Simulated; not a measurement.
ZrO2:

```
Zr O
1.0
    -2.00760    2.00760    5.34589
     2.00760   -2.00760    5.34589
     2.00760    2.00760   -5.34589
Zr O
2 4
Direct
  0.75000 0.25000 0.50000
  0.00000 0.00000 0.00000
  0.54839 0.04839 0.50000
  0.95161 0.45161 0.50000
  0.20161 0.20161 0.00000
  0.79839 0.79839 0.00000
```

Measurements of this composition are mostly on another form, of space group No. 14.

Base run:

- Program: an electronic-structure code
- Functional: PBE0
- Potentials or basis: built-in PAW
- Cutoff: 420 eV
- Density cutoff: 1680 eV
- k mesh: 6 × 6 × 6
- Occupations: fixed
- Spin: no spin polarisation

Its results: band gap on the k mesh 6.30 eV, indirect (least direct gap 6.53 eV); largest force 0.125 eV/Å.

The run is repeated on the same cell with these changes: functional from PBE0 to HSE06; level from pbe0 to hse06. What comes out?

Band gap on the k mesh 5.55 eV, indirect (least direct gap 5.77 eV); largest force 0.128 eV/Å.

Caveats: the PAW data sets come from PBE, with cores solved anew for the run's functional, which leaves a small shift of forces and pressure.

Not every run made on this cell is shown here.

Wall-clock times with 6 atoms in the input: HSE06 band structure, 77 s; PBE0 band structure, 82 s. They ran on one NVIDIA H100 GPU, with 2 threads of AMD EPYC 7R13 (Zen 3). Each time covers all that its run computed. The hosts were shared with other jobs. The program was a development build.
